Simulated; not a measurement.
RbMgF3, space group Pm-3m, a Berry-phase polarisation

With the program's Python interface.

Typed at the interpreter:
```pycon
>>> from dataclasses import dataclass
>>> import warnings
>>> import dft
>>> import numpy as np
>>> @dataclass(frozen=True)
... class Options:
...     mixing_beta: float = 0.6
...     k_length: int = 9
...     xc: str = "rpbe"
...     cutoff_ev: int = 320
...     scf_tol: float = 1e-07
...     n_empty: int = 16
...     filling: str = "fixed"
...
>>> settings = Options()
>>> warnings.simplefilter("ignore", dft.DeckWarning)
>>> vectors = np.array([
...     [4.05693, 0.0, 0.0],
...     [0.0, 4.05693, 0.0],
...     [0.0, 0.0, 4.05693],
... ])
>>> xtal = (
...     dft.Lattice.of(vectors)
...     .atom("Rb", (0.0, 0.0, 0.0))
...     .atom("Mg", (0.5, 0.5, 0.5))
...     .atom("F", (0.0, 0.5, 0.5))
...     .atom("F", (0.5, 0.0, 0.5))
...     .atom("F", (0.5, 0.5, 0.0))
... )
>>> xtal.resolved().tree()["lattice"]
((4.05693, 0.0, 0.0), (0.0, 4.05693, 0.0), (0.0, 0.0, 4.05693))
>>> def polarisation(structure):
...     return (
...         structure.calculation()
...         .mixing("anderson", ndim=12, beta=settings.mixing_beta)
...         .kpoints(length=settings.k_length)
...         .functional(settings.xc)
...         .basis(settings.cutoff_ev)
...         .scf(tolerance=settings.scf_tol, extra_bands=settings.n_empty)
...         .occupations(settings.filling)
...         .polarization()
...         .run()
...         .polarization()
...     )
...
>>> vectors = np.array(xtal.lattice.vectors)
>>> shifted = xtal.move(3, to=np.array(xtal.sites[3].position) + 0.02 * np.linalg.inv(vectors)[1])
>>> before, after = polarisation(xtal), polarisation(shifted)

>>> for label, p in (("as typed", before), ("shifted", after)):
...     print(label, "reduced polarisation:", [round(axis.reduced, 4) for axis in p.axes], "modulo", p.modulus)
...
as typed reduced polarisation: [12.0, 12.0, 12.0] modulo 1
shifted reduced polarisation: [12.0, 11.9938, 12.0] modulo 1
>>> # take the change on the nearest branch, then turn it into a dipole per cell
>>> change = np.array([b.reduced - a.reduced for a, b in zip(before.axes, after.axes)])
>>> change -= before.modulus * np.round(change / before.modulus)
>>> dipole = change @ vectors
>>> print("dipole change (e A):", np.round(dipole, 4) + 0.0)
dipole change (e A): [ 0.     -0.0251  0.    ]
>>> print("column of the Born charge of", xtal.sites[3].symbol, "for a shift along y:", np.round(dipole / 0.02, 2) + 0.0)
column of the Born charge of F for a shift along y: [ 0.   -1.26  0.  ]
```

Notes:
- These settings explore the input space; cutoff and mesh may be short of convergence.
- The cutoff lies under the one recommended for these potentials.
- Energy and stress may still move on a finer k-point mesh.
- The structure comes from a database of computed cells and needn't be a stable or known phase.
- Polarisation is defined up to a quantum, so only the change along a continuous path has meaning.
- The script silences the warnings on its input, which a real study should read.
- Finished in 2.3 s on 1 thread of AMD EPYC 9R14 (Zen 4), with other jobs on the host, peak memory 0.39 GiB.

(Lines on the test bed's own set-up are left out of the output.)
